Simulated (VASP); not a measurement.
# H3OF (Pnma) in VASP: notebook

One crystal, H3OF, is run at these levels: PBE, r2SCAN; tasks: electric field gradients.

Everything below comes from runs of VASP 6.6.1. Logs are shortened: lines on timing, memory, paths and dates and some standing lists are left out, and cuts for length are marked.

### Step 1. The structure

The structure is orthorhombic, space group Pnma (No. 62). The conventional cell has a = 5.892 Å, b = 4.171 Å, c = 6.103 Å, α = 90.00°, β = 90.00°, γ = 90.00°. Around H (site symmetry m) lie 1 O at 1.03 Å. H (site symmetry 1) is surrounded by 1 O at 1.03 Å. O (site symmetry m) is surrounded by 3 H at 1.03 Å. F (site symmetry m) has 3 H at 1.43 Å as nearest neighbours.

The cell comes from a database or a generator and needn't be the stable form of this composition.

### Step 2. Electric field gradients, PBE

INCAR

```
PREC = Accurate
ENCUT = 520
EDIFF = 1E-8
ISMEAR = -1
SIGMA = 0.02
LREAL = Auto
LASPH = T
NELM = 100
ALGO = Fast
ISIF = 2
LWAVE = F
LCHARG = F
GGA = PE
LEFG = T
NBANDS = 48
```

KPOINTS

```
regular mesh
0
Gamma
  4 6 4
```

POSCAR

```
H3OF
1.0
    5.8921350700      0.0000000000      0.0000000000
    0.0000000000      4.1712317200      0.0000000000
    0.0000000000      0.0000000000      6.1025957200
H O F
12 4 4
Direct
    0.8023916700      0.2500000000      0.5451529500
    0.1976083300      0.7500000000      0.4548470500
    0.3023916700      0.2500000000      0.9548470500
    0.6976083300      0.7500000000      0.0451529500
    0.1024259800      0.5469303700      0.2375295400
    0.8975740200      0.0469303700      0.7624704600
    0.6024259800      0.9530696300      0.2624704600
    0.3975740200      0.4530696300      0.7375295400
    0.6024259800      0.5469303700      0.2624704600
    0.3975740200      0.0469303700      0.7375295400
    0.1024259800      0.9530696300      0.2375295400
    0.8975740200      0.4530696300      0.7624704600
    0.5807583400      0.7500000000      0.1699941300
    0.4192416600      0.2500000000      0.8300058700
    0.0807583400      0.7500000000      0.3300058700
    0.9192416600      0.2500000000      0.6699941300
    0.6357704500      0.2500000000      0.3759044300
    0.3642295500      0.7500000000      0.6240955700
    0.1357704500      0.2500000000      0.1240955700
    0.8642295500      0.7500000000      0.8759044300
```

Potentials or basis: VASP PAW PBE potentials, release 64 (H, O, F).

Run with:

```console
$ cat potpaw_PBE.64/H/POTCAR potpaw_PBE.64/O/POTCAR potpaw_PBE.64/F/POTCAR > POTCAR
$ mpirun -np 1 vasp_std > vasp.out
```

OUTCAR:

```text
PREC = Accurate
   ENCUT = 520
   EDIFF = 1E-8
   ISMEAR = -1
   LREAL = Auto
   LASPH = T
   NELM = 100
   ISIF = 2
   GGA = PE

 ion  position               nearest neighbor table
   1  0.802  0.250  0.545-  16 1.03
   2  0.198  0.750  0.455-  15 1.03
   3  0.302  0.250  0.955-  14 1.03
   4  0.698  0.750  0.045-  13 1.03
   5  0.102  0.547  0.238-  15 1.03
   6  0.898  0.047  0.762-  16 1.03
   7  0.602  0.953  0.262-  13 1.03
   8  0.398  0.453  0.738-  14 1.03
   9  0.602  0.547  0.262-  13 1.03
  10  0.398  0.047  0.738-  14 1.03
  11  0.102  0.953  0.238-  15 1.03
  12  0.898  0.453  0.762-  16 1.03
  13  0.581  0.750  0.170-   7 1.03   9 1.03   4 1.03
  14  0.419  0.250  0.830-   8 1.03  10 1.03   3 1.03
  15  0.081  0.750  0.330-   5 1.03  11 1.03   2 1.03
  16  0.919  0.250  0.670-   6 1.03  12 1.03   1 1.03
  17  0.636  0.250  0.376-
  18  0.364  0.750  0.624-
  19  0.136  0.250  0.124-
  20  0.864  0.750  0.876-

  LATTYP: Found a simple orthorhombic cell.
 ALAT       =     4.1712317200
 B/A-ratio  =     1.4125647927
 C/A-ratio  =     1.4630200693

  Lattice vectors:

 A1 = (   0.0000000000,  -4.1712317200,   0.0000000000)
 A2 = (   5.8921350700,   0.0000000000,   0.0000000000)
 A3 = (   0.0000000000,   0.0000000000,   6.1025957200)

Analysis of symmetry for initial positions (statically):
=====================================================================
 Subroutine PRICEL returns:
 Original cell was already a primitive cell.

 Routine SETGRP: Setting up the symmetry group for a
 simple orthorhombic supercell.

 Subroutine GETGRP returns: Found  8 space group operations
 (whereof  2 operations were pure point group operations)
 out of a pool of  8 trial point group operations.

The static configuration has the point symmetry S_2 .
 The point group associated with its full space group is D_2h.

Analysis of symmetry for dynamics (positions and initial velocities):
=====================================================================
[... 211 lines left out ...]
      6     -22.0107      2.00000
[... 1117 lines left out ...]
     43      10.9937      0.00000
     44      10.9948      0.00000

 [... further k-points ...]

 [bands above 44 left out]

------------------------ aborting loop because EDIFF is reached ----------------------------------------

  FORCE on cell =-STRESS in cart. coord.  units (eV):
  Direction    XX          YY          ZZ          XY          YZ          ZX
  --------------------------------------------------------------------------------------
  -------------------------------------------------------------------------------------
  Total        2.8531181      3.7890471      3.7458828     -0.0000000      0.0000000      0.0000000
  in kB       30.4774566     40.4751979     40.0141098     -0.0000000      0.0000000      0.0000000
  external PRESSURE =      36.9889214 kB  Pullay stress =       0.0000000 kB

 VOLUME and BASIS-vectors are now :
 -----------------------------------------------------------------------------
  energy-cutoff  :      520.00
  volume of cell :      149.99
      direct lattice vectors                 reciprocal lattice vectors
     5.892135070  0.000000000  0.000000000     0.169717766  0.000000000  0.000000000
     0.000000000  4.171231720  0.000000000     0.000000000  0.239737341  0.000000000
     0.000000000  0.000000000  6.102595720     0.000000000  0.000000000  0.163864697

 POSITION                                       TOTAL-FORCE (eV/Angst)
 -----------------------------------------------------------------------------------
      4.72780      1.04281      3.32685        -0.236474      0.000000     -0.245705
      1.16433      3.12842      2.77575         0.236474      0.000000      0.245705
      1.78173      1.04281      5.82705        -0.236474      0.000000      0.245705
      4.11040      3.12842      0.27555         0.236474      0.000000     -0.245705
      0.60351      2.28137      1.44955         0.046750     -0.270757     -0.178029
      5.28863      0.19576      4.65305        -0.046750     -0.270757      0.178029
[... 12 lines left out ...]
      0.79998      1.04281      0.75731        -0.002892      0.000000      0.000525
      5.09216      3.12842      5.34529         0.002892      0.000000     -0.000525
 -----------------------------------------------------------------------------------
    total drift:                               -0.000000     -0.000000      0.000000

  FREE ENERGIE OF THE ION-ELECTRON SYSTEM (eV)
  ---------------------------------------------------
  free  energy   TOTEN  =       -93.7697391975 eV

  energy  without entropy=      -93.7697391975  energy(sigma->0) =      -93.76973920

 Electric field gradients (V/A^2)
---------------------------------------------------------------------
 ion       V_xx      V_yy      V_zz      V_xy      V_xz      V_yz
---------------------------------------------------------------------
   1       1.924    -8.449     6.525     0.000    16.051    -0.000
   2       1.924    -8.449     6.525     0.000    16.051    -0.000
   3       1.924    -8.449     6.525    -0.000   -16.051    -0.000
   4       1.924    -8.449     6.525     0.000   -16.051     0.000
   5     -11.289    10.915     0.374    -3.307    -1.224    13.842
   6     -11.289    10.915     0.374     3.307    -1.224   -13.842
[... 12 lines left out ...]
  19     -34.227    34.958    -0.731    -0.000   -45.351    -0.000
  20     -34.227    34.958    -0.731    -0.000   -45.351     0.000
---------------------------------------------------------------------

 Electric field gradients after diagonalization (V/A^2)
 (convention: |V_zz| > |V_xx| > |V_yy|)
----------------------------------------------------------------------
 ion       V_xx      V_yy      V_zz     asymmetry (V_yy - V_xx)/ V_zz
----------------------------------------------------------------------
   1     -11.990    -8.449    20.439       0.173
   2     -11.990    -8.449    20.439       0.173
   3     -11.990    -8.449    20.439       0.173
   4     -11.990    -8.449    20.439       0.173
   5     -11.924    -8.897    20.820       0.145
   6     -11.924    -8.897    20.820       0.145
[... 12 lines left out ...]
  19      34.958    30.866   -65.823       0.062
  20      34.958    30.866   -65.823       0.062
----------------------------------------------------------------------

           NMR quadrupolar parameters

 Cq : quadrupolar parameter    Cq=e*Q*V_zz/h
 eta: asymmetry parameters     (V_yy - V_xx)/ V_zz
 Q  : nuclear electric quadrupole moment in mb (millibarn)
----------------------------------------------------------------------
 ion       Cq(MHz)       eta       Q (mb)
----------------------------------------------------------------------
   1       0.049       0.173       1.000
   2       0.049       0.173       1.000
   3       0.049       0.173       1.000
   4       0.049       0.173       1.000
   5       0.050       0.145       1.000
   6       0.050       0.145       1.000
[... 12 lines left out ...]
  19      -0.159       0.062       1.000
  20      -0.159       0.062       1.000
----------------------------------------------------------------------
```

stdout:

```text
POSCAR found type information on POSCAR H O F
 POSCAR found :  3 types and      20 ions
 scaLAPACK will be used
 LDA part: xc-table for (Slater+PW92), standard interpolation
 POSCAR, INCAR and KPOINTS ok, starting setup
 FFT: planning ... GRIDC
 FFT: planning ... GRID_SOFT
 FFT: planning ... GRID
 WAVECAR not read
 entering main loop
ion   1

ion   2

ion   3

ion   4

ion   5
     0.0000116    -1.9784829    10.0440637    -1.2243994    -1.6677668    -7.2873937
     0.0000158    -1.9784829    10.0440637    -1.2243994    -1.6677668    -7.2873936
     0.0000215    -1.9784829    10.0440637    -1.2243994    -1.6677668    -7.2873936
     0.0000293    -1.9784829    10.0440637    -1.2243994    -1.6677668    -7.2873936

     0.0000116    -2.0696205    10.5067372    -1.2808006    -1.7445914    -7.6230829
     0.0000158    -2.0696205    10.5067371    -1.2808006    -1.7445914    -7.6230829
     0.0000215    -2.0696205    10.5067371    -1.2808006    -1.7445914    -7.6230828
     0.0000293    -2.0696205    10.5067371    -1.2808006    -1.7445914    -7.6230828
[... 80 lines left out ...]
ion  14

ion  15

ion  16

ion  17

ion  18

ion  19

ion  20
```

Wall time 6.3 min (1 thread of Intel Xeon 6975P-C (Granite Rapids), shared host); peak memory 0.33 GiB.

Results:

* Free energy: -93.7697 eV
* Pressure: 3.7 GPa
* Largest force: 0.372 eV/Å
* Band gap on the k mesh: 6.97 eV, direct

Forces in eV/Å, atoms in the order of the input:
```
H   -0.236  0.000 -0.246
H    0.236  0.000  0.246
H   -0.236  0.000  0.246
H    0.236  0.000 -0.246
H    0.047 -0.271 -0.178
H   -0.047 -0.271  0.178
H    0.047  0.271  0.178
H   -0.047  0.271 -0.178
H    0.047 -0.271  0.178
H   -0.047 -0.271 -0.178
H    0.047  0.271 -0.178
H   -0.047  0.271  0.178
O   -0.345  0.000 -0.137
O    0.345  0.000  0.137
O   -0.345  0.000  0.137
O    0.345  0.000 -0.137
F   -0.003  0.000 -0.001
F    0.003  0.000  0.001
F   -0.003  0.000  0.001
F    0.003  0.000 -0.001
```

Stress tensor (GPa, compression positive):
```
3.05 0.00 0.00
0.00 4.05 0.00
0.00 0.00 4.00
```

Electric field gradients, principal values (V/Å²):
```
atom     Vxx      Vyy       Vzz
 1 H  -8.449  -11.990    20.439
 2 H  -8.449  -11.990    20.439
 3 H  -8.449  -11.990    20.439
 4 H  -8.449  -11.990    20.439
 5 H  -8.897  -11.924    20.820
 6 H  -8.897  -11.924    20.820
 7 H  -8.897  -11.924    20.820
 8 H  -8.897  -11.924    20.820
 9 H  -8.897  -11.924    20.820
10 H  -8.897  -11.924    20.820
11 H  -8.897  -11.924    20.820
12 H  -8.897  -11.924    20.820
13 O  57.218   60.302  -117.520
14 O  57.218   60.302  -117.520
15 O  57.218   60.302  -117.520
16 O  57.218   60.302  -117.520
17 F  30.866   34.958   -65.823
18 F  30.866   34.958   -65.823
19 F  30.866   34.958   -65.823
20 F  30.866   34.958   -65.823
```

A k mesh can miss the band edges. Expect the measured gap to be larger: semilocal functionals such as PBE lack the derivative discontinuity.

### Step 3. Electric field gradients, r2SCAN

POSCAR is that of step 2.

INCAR.step1

```
SYSTEM = H3OF
PREC = Accurate
ENCUT = 520
ISMEAR = -1
SIGMA = 0.02
LREAL = Auto
LASPH = .TRUE.
NELM = 80
NBANDS = 48
GGA = PE
ALGO = Normal
EDIFF = 1E-4
LWAVE = .TRUE.
LCHARG = .FALSE.
```

INCAR.step2

```
SYSTEM = H3OF
PREC = Accurate
ENCUT = 520
EDIFF = 1E-8
ISMEAR = -1
SIGMA = 0.02
LREAL = Auto
LASPH = .TRUE.
NELM = 80
ALGO = Normal
ISIF = 2
LWAVE = .FALSE.
LCHARG = .FALSE.
METAGGA = R2SCAN
LMIXTAU = .TRUE.
LEFG = .TRUE.
NBANDS = 48
ISTART = 1
```

KPOINTS

```
Automatic mesh
0
G
  4 6 4
  0 0 0
```

Potentials or basis: VASP PAW PBE potentials, release 64 (H, O, F).

Run with:

```console
$ cat potpaw_PBE.64/H/POTCAR potpaw_PBE.64/O/POTCAR potpaw_PBE.64/F/POTCAR > POTCAR
$ cp INCAR.step1 INCAR
$ mpirun -np 1 vasp_std > vasp.out
$ cp INCAR.step2 INCAR
$ mpirun -np 1 vasp_std > vasp.out
```

OUTCAR:

```text
SYSTEM = H3OF
   PREC = Accurate
   ENCUT = 520
   EDIFF = 1E-8
   ISMEAR = -1
   LREAL = Auto
   LASPH = .TRUE.
   NELM = 80
   ISIF = 2
   METAGGA = R2SCAN
   ISTART = 1

 ion  position               nearest neighbor table
   1  0.802  0.250  0.545-  16 1.03
   2  0.198  0.750  0.455-  15 1.03
   3  0.302  0.250  0.955-  14 1.03
   4  0.698  0.750  0.045-  13 1.03
   5  0.102  0.547  0.238-  15 1.03
   6  0.898  0.047  0.762-  16 1.03
   7  0.602  0.953  0.262-  13 1.03
   8  0.398  0.453  0.738-  14 1.03
   9  0.602  0.547  0.262-  13 1.03
  10  0.398  0.047  0.738-  14 1.03
  11  0.102  0.953  0.238-  15 1.03
  12  0.898  0.453  0.762-  16 1.03
  13  0.581  0.750  0.170-   7 1.03   9 1.03   4 1.03
  14  0.419  0.250  0.830-   8 1.03  10 1.03   3 1.03
  15  0.081  0.750  0.330-   5 1.03  11 1.03   2 1.03
  16  0.919  0.250  0.670-   6 1.03  12 1.03   1 1.03
  17  0.636  0.250  0.376-
  18  0.364  0.750  0.624-
  19  0.136  0.250  0.124-
  20  0.864  0.750  0.876-

  LATTYP: Found a simple orthorhombic cell.
 ALAT       =     4.1712317200
 B/A-ratio  =     1.4125647927
 C/A-ratio  =     1.4630200693
[... 1402 lines left out ...]

  FREE ENERGIE OF THE ION-ELECTRON SYSTEM (eV)
  ---------------------------------------------------
  free  energy   TOTEN  =      -104.4959916255 eV

  energy  without entropy=     -104.4959916255  energy(sigma->0) =     -104.49599163

 Electric field gradients (V/A^2)
---------------------------------------------------------------------
 ion       V_xx      V_yy      V_zz      V_xy      V_xz      V_yz
---------------------------------------------------------------------
   1       1.729    -7.962     6.233     0.000    15.364    -0.000
   2       1.729    -7.962     6.233     0.000    15.364     0.000
   3       1.729    -7.962     6.233    -0.000   -15.364    -0.000
   4       1.729    -7.962     6.233     0.000   -15.364     0.000
   5     -10.864    10.418     0.446    -3.175    -1.120    13.216
   6     -10.864    10.418     0.446     3.175    -1.120   -13.216
[... 12 lines left out ...]
  19     -32.668    33.452    -0.784    -0.000   -43.646    -0.000
  20     -32.668    33.452    -0.784    -0.000   -43.646    -0.000
---------------------------------------------------------------------

 Electric field gradients after diagonalization (V/A^2)
 (convention: |V_zz| > |V_xx| > |V_yy|)
----------------------------------------------------------------------
 ion       V_xx      V_yy      V_zz     asymmetry (V_yy - V_xx)/ V_zz
----------------------------------------------------------------------
   1     -11.547    -7.962    19.509       0.184
   2     -11.547    -7.962    19.509       0.184
   3     -11.547    -7.962    19.509       0.184
   4     -11.547    -7.962    19.509       0.184
   5     -11.485    -8.416    19.901       0.154
   6     -11.485    -8.416    19.901       0.154
[... 12 lines left out ...]
  19      33.452    29.740   -63.192       0.059
  20      33.452    29.740   -63.192       0.059
----------------------------------------------------------------------

           NMR quadrupolar parameters

 Cq : quadrupolar parameter    Cq=e*Q*V_zz/h
 eta: asymmetry parameters     (V_yy - V_xx)/ V_zz
 Q  : nuclear electric quadrupole moment in mb (millibarn)
----------------------------------------------------------------------
 ion       Cq(MHz)       eta       Q (mb)
----------------------------------------------------------------------
   1       0.047       0.184       1.000
   2       0.047       0.184       1.000
   3       0.047       0.184       1.000
   4       0.047       0.184       1.000
   5       0.048       0.154       1.000
   6       0.048       0.154       1.000
[... 12 lines left out ...]
  19      -0.153       0.059       1.000
  20      -0.153       0.059       1.000
----------------------------------------------------------------------
```

Run time: 14 min. Hardware: 1 thread of Intel Xeon 6975P-C (Granite Rapids), shared host; peak memory 0.35 GiB.

Results:

```
Free energy            : -104.4960 eV
Pressure               : -0.1 GPa
Largest force          : 0.022 eV/Å
Band gap on the k mesh : 7.62 eV, direct
```

Forces in eV/Å, atoms in the order of the input:
```
H   -0.016  0.000 -0.007
H    0.016  0.000  0.007
H   -0.016  0.000  0.007
H    0.016  0.000 -0.007
H   -0.008  0.000 -0.001
H    0.008  0.000  0.001
H   -0.008  0.000  0.001
H    0.008  0.000 -0.001
H   -0.008  0.000  0.001
H    0.008  0.000 -0.001
H   -0.008  0.000 -0.001
H    0.008  0.000  0.001
O   -0.022  0.000 -0.001
O    0.022  0.000  0.001
O   -0.022  0.000  0.001
O    0.022  0.000 -0.001
F    0.008  0.000  0.004
F   -0.008  0.000 -0.004
F    0.008  0.000 -0.004
F   -0.008  0.000  0.004
```

Stress tensor (GPa, compression positive):
```
-0.01  0.00  0.00
 0.00 -0.23  0.00
 0.00  0.00 -0.08
```

Electric field gradients, principal values (V/Å²):
| atom | Vxx | Vyy | Vzz |
| --- | --- | --- | --- |
| 1 H | -7.962 | -11.547 | 19.509 |
| 2 H | -7.962 | -11.547 | 19.509 |
| 3 H | -7.962 | -11.547 | 19.509 |
| 4 H | -7.962 | -11.547 | 19.509 |
| 5 H | -8.416 | -11.485 | 19.901 |
| 6 H | -8.416 | -11.485 | 19.901 |
| 7 H | -8.416 | -11.485 | 19.901 |
| 8 H | -8.416 | -11.485 | 19.901 |
| 9 H | -8.416 | -11.485 | 19.901 |
| 10 H | -8.416 | -11.485 | 19.901 |
| 11 H | -8.416 | -11.485 | 19.901 |
| 12 H | -8.416 | -11.485 | 19.901 |
| 13 O | 57.784 | 60.665 | -118.450 |
| 14 O | 57.784 | 60.665 | -118.450 |
| 15 O | 57.784 | 60.665 | -118.450 |
| 16 O | 57.784 | 60.665 | -118.450 |
| 17 F | 29.740 | 33.452 | -63.192 |
| 18 F | 29.740 | 33.452 | -63.192 |
| 19 F | 29.740 | 33.452 | -63.192 |
| 20 F | 29.740 | 33.452 | -63.192 |

Caveat: the PAW data sets were made with another functional, which shifts forces and pressure a little.
